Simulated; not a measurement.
TiSe2:

```
Se Ti
1.0
     3.53600    0.00000    0.00000
    -1.76800    3.06227    0.00000
     0.00000    0.00000    6.00400
Se Ti
2 1
Cartesian
  1.7818 1.0318 4.4886
  0.0289 2.0396 1.5381
  -0.0436 0.0559 -0.0313
```

The cell isn't the ideal one: atoms moved at random, drawn with an rms of 0.05 Å.

| Item | Value |
| --- | --- |
| Program | unnamed code |
| Task | relaxation of the atoms |
| Functional | PBE |
| Dispersion | D3(BJ) |
| Potentials or basis | all-electron LAPW, relativistic spinors |
| Basis error allowed | 0.001 eV/atom |
| k mesh | 7 × 7 × 4 |
| Occupations | fermi-dirac, width 0.025 eV |
| Spin | spin-orbit coupling, no magnetisation |
| Hubbard terms | Ti d U = 3 eV |

At the start: volume 21.67 Å³/atom.

**Question.** Where does the relaxation end?

**Answer.** Over 4 steps the energy falls by 10.8 meV/atom; space group P-3m1 (No. 164, to 0.05 Å).

The path:
```csv
step,energy change (eV),largest force (eV/Å)
1,0.0000,0.6754
2,-0.0230,0.2343
3,-0.0324,0.0170
4,-0.0324,0.0065
```

Final structure:
```
Se Ti
1.0
     3.53600    0.00000    0.00000
    -1.76800    3.06227    0.00000
     0.00000    0.00000    6.00400
Se Ti
2 1
Direct
  0.67011 0.34040 0.74195
  0.33679 0.67377 0.25709
  0.00345 0.00708 0.99952
```

Caveat: U is the effective U less J, on atomic orbitals that reach past the spheres; the k mesh is thin for a metal, which can move the energy by tens of meV per atom; U without spin polarisation on a metal has little footing; pairwise dispersion overbinds metals, which lowers pressure and volume.

Run time: the PBE+D3(BJ)+U relaxation with spin-orbit coupling behind this (3 atoms in its input) took 20 min of wall time on 2 threads of Arm Neoverse V1, with a peak memory of 1.8 GiB. Launch command: `dft run input.yaml --threads 2 --pin off --max-ram 6144MiB --backend cpu --events-out ev --progress --plain --runs-dir out`. The host was shared with other jobs. The program was a development build.
